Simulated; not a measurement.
Set up this calculation, as the native input.

```yaml
Task: single point
Functional: PBE
Potentials_or_basis: all-electron LAPW, scalar-relativistic
Cutoff: 387 eV (chosen from the basis error)
Basis_error_allowed: 0.001 eV/atom
k_mesh: 10 × 10 × 10
Occupations: fermi-dirac, width 0.05 eV
Spin: collinear spin, ferromagnetic start
Starting_moments: "[3.0, 0.0, 0.0, 0.0] μB"
```

The system is NaFeO2.

```
CELL_PARAMETERS angstrom
1.50900 0.87122 5.33705
-1.50900 0.87122 5.33705
0.00000 -1.74245 5.33705
ATOMIC_POSITIONS crystal
Fe 0.50000 0.50000 0.50000
Na 0.00000 0.00000 0.00000
O 0.23486 0.23486 0.23486
O 0.76514 0.76514 0.76514
```

The cell is a database's computed one.

The input as run:

input.yaml

```yaml
crystal:
  lattice:
    - [1.5090029946, 0.8712232851, 5.337054717]
    - [-1.5090029946, 0.8712232851, 5.337054717]
    - [0.0, -1.7424465703, 5.337054717]
  atoms:
    - { symbol: Fe, position: [0.5, 0.5, 0.5], spin: 3.0 }
    - { symbol: Na, position: [0.0, 0.0, 0.0] }
    - { symbol: O, position: [0.23486116, 0.23486116, 0.23486116] }
    - { symbol: O, position: [0.76513884, 0.76513884, 0.76513884] }
kpoints:
  mp_grid: { grid: [10, 10, 10] }
scf:
  occupations: { method: fermi_dirac, width: 0.05 }
hamiltonian:
  xc: pbe
  pseudopotentials: { kind: all_electron, lapw: { basis_error: 0.001 } }
magnetization:
  spin_polarized: true
output:
  forces: true
  stress: true
  eigenvalues: true
  populations: true
```

Potentials or basis: all-electron LAPW, scalar-relativistic.

Command:

```bash
$ dft run input.yaml --threads 4 --pin off --max-ram 12288MiB --backend cpu --events-out ev --progress --plain --runs-dir out
```

Results of the run:

```yaml
Pressure: 5.3 GPa
Largest_force: 0.166 eV/Å
Band_gap_on_the_k_mesh: none (metal or under the smearing width)
Net_moment: 4.86 μB per cell
Absolute_moment: 4.86 μB per cell
Site_moments: Fe +3.96; Na +0.01; O +0.36 μB
Loewdin_charges: Fe +1.53; Na +0.72; O -1.03 e
```

Caveat: a cell with one magnetic atom can't hold antiferromagnetic order, which such compounds often take; semilocal functionals often make such compounds metallic where correlation or magnetic order opens a gap, which also shifts bond lengths.

Wall time 60 s on 4 threads of Intel(R) Xeon(R) Platinum 8259CL CPU @ 2.50GHz (Skylake/Cascade Lake) (shared host), peak memory 1.2 GiB.
